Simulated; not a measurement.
**AlCo3C (Pm-3m): electronic heat capacity and spin susceptibility from the density of states**

Method: DFT PBE, scalar-relativistic, plane waves, PAW.

Cutoff 420 eV; k points 10×10×10 on the computed 5-atom cell (Γ-centred); Gaussian smearing, width 0.10 eV; no spin polarisation.

Relaxed cell: Pm-3m, a = 3.719 Å, b = 3.719 Å, c = 3.719 Å, α = 90.00°, β = 90.00°, γ = 90.00°, 5 atoms in the primitive cell. Whether it is the stable form of this composition wasn't checked.

The density of states at the Fermi level is 1.173 states/eV in the cell of 5 atoms (1 formula unit; both spins, tetrahedra on a 15×15×15 mesh).

What Sommerfeld coefficient and Pauli susceptibility does this give?

Per formula unit N(E_F) = 1.173 states/eV. γ = (π²/3) k_B² N(E_F) N_A = 2.357 mJ/(mol K²) per state/eV, so γ = 2.8 mJ/(mol K²), a mole of formula units. χ_P = μ_B² N(E_F) N_A = 3.23×10⁻⁵ emu/mol per state/eV gives 3.8×10⁻⁵ emu/mol. This is the bare band result: a measured γ of the same phase is as a rule larger by a factor 1 + λ from phonons and spin fluctuations, the spin part of χ is larger by the Stoner factor, and a measured χ also holds orbital and core terms. N(E_F) at one energy is sensitive to the mesh where the density of states has sharp peaks.

A ferromagnetic start lost its moments in a first run, so spin was left out; other magnetic orders weren't tried.

The PBE single point behind this (5 atoms in its input) took 50 s (wall time) on one thread (processor not recorded). The program was a development build.
